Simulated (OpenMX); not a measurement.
**TiAu in OpenMX: convergence with ElectronicTemperature**

Input of the first run (ElectronicTemperature 3000 K); the others differ in this setting and in those tied to it:

Contents of TiAu.dat:

```
System.CurrrentDirectory             ./
System.Name                          TiAu
DATA.PATH                            ./DFT_DATA13
level.of.stdout                      1
level.of.fileout                     0
Species.Number                       2
<Definition.of.Atomic.Species
  Au  Au7.0-s3p2d2           Au_PBE13
  Ti  Ti7.0-s2p2d1           Ti_PBE13
Definition.of.Atomic.Species>

Atoms.Number                         2
Atoms.SpeciesAndCoordinates.Unit     AU
<Atoms.SpeciesAndCoordinates
    1  Au    0.2447430678    0.0391886528    0.0658268521   8.500  8.500
    2  Ti    3.0998820852    3.1382467495    3.1550708753   6.000  6.000
Atoms.SpeciesAndCoordinates>

Atoms.UnitVectors.Unit               AU
<Atoms.UnitVectors
     6.1491688095    0.0000000000    0.0000000000
     0.0000000000    6.1491688095    0.0000000000
     0.0000000000    0.0000000000    6.1491688095
Atoms.UnitVectors>

scf.XcType                           GGA-PBE
scf.SpinPolarization                 off
scf.ElectronicTemperature            3000.0
scf.energycutoff                     400.0
scf.maxIter                          100
scf.EigenvalueSolver                 band
scf.Kgrid                            7 7 7
scf.Mixing.Type                      rmm-diisk
scf.Init.Mixing.Weight               0.05
scf.Min.Mixing.Weight                0.001
scf.Max.Mixing.Weight                0.3
scf.Mixing.History                   25
scf.Mixing.StartPulay                8
scf.criterion                        1.0e-8
scf.stress.tensor                    on
MD.Type                              nomd
```

Potentials or basis: OpenMX 2013 PBE set, Au7.0-s3p2d2, Ti7.0-s2p2d1, grid cutoff 400 Ry.

Launch:

```sh
$ openmx TiAu.dat -nt 1 > TiAu.std
```

The cell isn't the ideal one: atoms moved at random, drawn with an rms of 0.1 Å.

Hardware: 1 thread of Intel(R) Xeon(R) Platinum 8488C (Sapphire Rapids) (shared host).

The values tried are 3000 K, 2000 K, 1200 K, 800 K, 500 K, 300 K, 150 K, 75 K, loosest first. From which on does the largest force stay within 0.005 eV/Å of the tightest run that finished?

From 800 K on.

```tsv
ElectronicTemperature	energy less the tightest run, at zero smearing (meV/atom)	pressure (GPa)	largest force (eV/Å)	SCF cycles	CPU time (s)	peak memory (GiB)
3000 K	-24.99	4.02	0.521	18	160	0.76
2000 K	-10.52	3.29	0.480	16	160	0.75
1200 K	-3.14	2.84	0.453	16	160	0.75
800 K	-1.08	2.69	0.445	18	160	0.76
500 K	-0.39	2.60	0.445	18	160	0.76
300 K	-0.23	2.57	0.444	18	160	0.76
150 K	-0.05	2.54	0.444	18	160	0.75
75 K	0.00	2.51	0.446	20	170	0.75
```

Against the tightest run, the energy stays within 1 meV/atom from 500 K on; the pressure stays within 0.1 GPa from 500 K on. The tightest run that finished is the yardstick and may itself not be fully converged.

Caveat, for the tightest run too: the transition metal has a single d function, too few for pressures, volumes and moments; the basis of atomic orbitals isn't converged, which shifts pressures, moduli and gaps. The run has no spin-orbit coupling, so splittings on Au are missing.
